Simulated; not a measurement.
# SrTe: a vibration from a frozen displacement

These are results of DFT PBEsol, scalar-relativistic, plane waves, PAW, not measurements. Cutoff 420 eV, Γ-centred 8×8×8 k-points, Gaussian smearing of 0.03 eV. Spin–orbit coupling is left out, which matters for the heavy elements here. No spin polarisation. Energies are free energies at this smearing, counted from the undisturbed cell; pressure is positive in compression.

The starting cell (as given, not relaxed at this level; it stands at -1.9 GPa; this CsCl-type form isn't the usual structure):

```
Sr Te
1.0
     4.08792    0.00000    0.00000
     0.00000    4.08792    0.00000
     0.00000    0.00000    4.08792
Sr Te
1 1
Direct
  0.00000 0.00000 0.00000
  0.50000 0.50000 0.50000
```

Every Sr atom is moved by x along the Cartesian unit vector (0.000, 0.000, 1.000); the cell and all other atoms stay fixed. The cell's volume is 68.31 Å³; the moved atoms weigh 87.620 u together and the others 127.600 u. Some rows repeat others by symmetry and weren't run.

| x (Å) | ΔE (meV/cell) | total force on the moved atoms along the move (eV/Å) | pressure (GPa) |
| --- | --- | --- | --- |
| -0.5000 | 113.09 | 0.5063 | 0.0957 |
| -0.4375 | 84.01 | 0.4251 | -0.3659 |
| -0.3750 | 59.87 | 0.3483 | -0.7706 |
| -0.3125 | 40.36 | 0.2770 | -1.1156 |
| -0.2500 | 25.13 | 0.2115 | -1.3990 |
| -0.1875 | 13.80 | 0.1520 | -1.6196 |
| -0.1250 | 6.02 | 0.0978 | -1.7770 |
| -0.0625 | 1.49 | 0.0478 | -1.8712 |
| 0.0000 | 0.00 | 0.0000 | -1.9025 |
| 0.0625 | 1.49 | -0.0478 | -1.8712 |
| 0.1250 | 6.02 | -0.0978 | -1.7770 |
| 0.1875 | 13.80 | -0.1520 | -1.6196 |
| 0.2500 | 25.13 | -0.2115 | -1.3990 |
| 0.3125 | 40.36 | -0.2770 | -1.1156 |
| 0.3750 | 59.87 | -0.3483 | -0.7706 |
| 0.4375 | 84.01 | -0.4251 | -0.3659 |
| 0.5000 | 113.09 | -0.5063 | 0.0957 |

Problem. What frequency belongs to this motion?

Solution. The force constant is k = −dF/dx = 0.765 eV/Å², from the parabola through x = -0.0625, 0 and 0.0625. In every cell the moved atoms swing against the rest, so the mass is μ = m₁m₂/(m₁ + m₂) = 51.948 u, and ν̃ = 521.5 cm⁻¹ × √(|k|/μ) = 63 cm⁻¹, at this cell's pressure of -1.9 GPa. To first order in x, and within 1 %, the force on every atom lies along the move and, within each of the two groups, in proportion to the atom's mass, so this is itself a mode at the zone centre of this cell, taken without macroscopic field (the transverse frequency in a polar insulator).

Problem. How far does the harmonic law reach?

Solution. At x = -0.500 Å, kx²/2 = 95.60 meV against the computed 113.09 meV (+18.3 %): the well stiffens in this direction at large amplitude.

Problem. The pressure changes with x². What does that say about the frequency under compression?

Solution. With E = k(V)x²/2, k ∝ V^(−2γ) and x scaling with the cell as V^(1/3), P − P0 = −∂E/∂V = (2γ − 2/3) ΔE/V. At x = 0.1250 Å, V(P − P0) = 68.31 × 0.12545 / 160.2 eV = 53.49 meV and ΔE = 6.02 meV, so γ = 1/3 + V(P − P0)/(2ΔE) = 4.78. This is the Grüneisen parameter of the motion under uniform scaling of the cell: shrinking the cell evenly by 1 % in volume raises the frequency by about 4.78 %.

Run times: 9 of the runs behind this (PBEsol single point; inputs of 2 atoms) took 2.7 to 9.3 s of wall time each (median 9.1 s), on one thread (processor not recorded). The program was a development build.
